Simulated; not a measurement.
# Calculated quadrupolar parameters for SnCl4

The cell is a computed structure from the Materials Project (it need not be an observed phase), ions relaxed with PBE at fixed cell.

```cif
data_SnCl4
_symmetry_space_group_name_H-M 'P2_1/c'
_symmetry_Int_Tables_number 14
_cell_length_a 9.9677
_cell_length_b 6.7874
_cell_length_c 10.0888
_cell_angle_alpha 90.000
_cell_angle_beta 102.991
_cell_angle_gamma 90.000
loop_
_atom_site_label
_atom_site_type_symbol
_atom_site_symmetry_multiplicity
_atom_site_Wyckoff_symbol
_atom_site_fract_x
_atom_site_fract_y
_atom_site_fract_z
Sn Sn 4 e 0.2521 0.9223 0.1313
Cl5 Cl 4 e 0.3083 0.0838 0.9491
Cl9 Cl 4 e 0.4396 0.5744 0.8149
Cl13 Cl 4 e 0.1881 0.8992 0.5716
Cl17 Cl 4 e 0.0704 0.4157 0.6927
```

One atom of each set is listed.

All values are calculated (DFT, PBE, plane waves and PAW, scalar-relativistic, 420 eV cutoff, Γ-centred 3×4×3 k-points, Fermi–Dirac smearing 0.02 eV), not measured.

V_zz is the principal component of the electric field gradient with the largest magnitude, η = (V_xx − V_yy)/V_zz and C_Q = eQV_zz/h.

³⁵Cl: I = 3/2, Q = -81.12 mb. Q values from Pyykkö, Mol. Phys. 116, 1328 (2018).

Task: What field gradients does the calculation give at each kind of site?

Result: 

| site | atoms | first shell | V_xx, V_yy, V_zz (10²¹ V/m²) | η | C_Q (MHz) |
| --- | --- | --- | --- | --- | --- |
| Sn | 4 | 4 Cl at 2.31–2.32 Å | -0.080, -0.53, 0.61 | 0.74 | – |
| Cl5 | 4 | 1 Sn at 2.31 Å | -12.72, -13.31, 26.0 | 0.02 | -51.1 |
| Cl9 | 4 | 1 Sn at 2.32 Å | -12.80, -13.07, 25.9 | 0.01 | -50.8 |
| Cl13 | 4 | 1 Sn at 2.31 Å | -12.90, -13.15, 26.0 | 0.01 | -51.1 |
| Cl17 | 4 | 1 Sn at 2.32 Å | -12.57, -12.96, 25.5 | 0.02 | -50.1 |

At Cl5, Cl9, Cl13 and Cl17 V_zz points along its bond to Sn (within 1°) in each case.

Sn has no stable isotope with a ground-state quadrupole moment in the table, so no C_Q is given.

Without spin–orbit coupling (the program notes it for Sn) the gradients can shift by some per cent, and by up to a factor of two, as the program warns.

The relaxation (5 steps) took 5.6 min of wall time (5.6 min of CPU time) and 1.3 GiB at its peak, on 1 thread of Arm Neoverse V1 (aarch64; 8 cores open to the job, memory cap 3.0 GiB, no GPU), a shared host with a load of 0.5 a core.
